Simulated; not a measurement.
**What moves the pressure of LaN?**

```
CELL_PARAMETERS angstrom
0.00000 2.65030 2.65030
2.65030 0.00000 2.65030
2.65030 2.65030 0.00000
ATOMIC_POSITIONS crystal
La 0.00000 0.00000 0.00000
N 0.50000 0.50000 0.50000
```

Atom numbers follow the list: La1, N2.

Structure from Materials Project entry mp-256 (possibly hypothetical), not relaxed further.

These are results of DFT, r2SCAN, all-electron LAPW, scalar-relativistic, not measurements.

Sampling and basis: a Γ-centred 12×12×12 k mesh, Fermi–Dirac smearing of 0.05 eV, basis error target 0.5 meV/atom, no spin polarisation.

Spin–orbit coupling is off unless a change turns it on.

In this reference run the pressure is 0.4 GPa (positive in compression). Each change below is made alone, on the same k mesh, with fractional coordinates held unless an atom is moved; x, y and z are the Cartesian axes.

Problem. Order the changes by the shift of the pressure, most negative first.
A. functional pbe
B. volume scaled by 0.97
C. no relativity
D. functional pbesol
E. functional lda

Solution. E (-6.4 GPa), D (-3.8 GPa), A (+0.3 GPa), C (+1.3 GPa), B (+4.3 GPa).

Run times: 6 timed runs behind this (inputs of 2 atoms) took 16 to 24 s of wall time each (median 17 s), on one thread (processor not recorded). The program was a development build.
